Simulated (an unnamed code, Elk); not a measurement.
# NaCl: functional and spin–orbit coupling in an all-electron code

```
Na Cl
1.0
     0.00000    2.83175    2.83175
     2.83175    0.00000    2.83175
     2.83175    2.83175    0.00000
Na Cl
1 1
Direct
  0.00000 0.00000 0.00000
  0.50000 0.50000 0.50000
```

Atom numbers follow the list: Na1, Cl2.

The cell is a measured one (Crystallography Open Database entry 4320809); the temperature and pressure of the measurement aren't taken into account, and nothing was relaxed. It was measured hot, at 423 K.

These are results of Elk 11.2.3 with local patches, DFT, PBE, all-electron APW+lo, Dirac cores, scalar-relativistic bands, not measurements.

The runs use a Γ-centred 9×9×9 k mesh, Fermi–Dirac smearing of 0.0136 eV, R·Kmax = 8 on the mean sphere radius, lmax = 10, no spin polarisation; local orbitals for empty d or f shells were added to the species files; the unnamed code's LAPW agrees with Elk's plain run of this crystal within 0.15 eV in the gap (where the two part, Elk's levels and gaps are left out).

Sphere radii are held at Na 2.20, Cl 2.20 bohr in all runs.

```tsv
run	gap on the k mesh (eV)	sphere charge Na1 (e)	sphere charge Cl2 (e)
base (PBE)	5.08	10.030	15.708
spin-orbit coupling on	5.04	10.030	15.708
TB-mBJ exchange potential	?	10.009	?
```

**Question.** Give the missing entry: row "TB-mBJ exchange potential", column "gap on the k mesh (eV)".

**Answer.** 8.28.

**Question.** Give the missing entry: row "TB-mBJ exchange potential", column "sphere charge Cl2 (e)".

**Answer.** 15.941.

TB-mBJ is a potential without an energy functional, made for band gaps.

Wall time of the runs with 2 atoms in the input: unnamed code, 6.7 s on one thread (processor not recorded). Some hosts were shared with other jobs. The unnamed code was a development build.
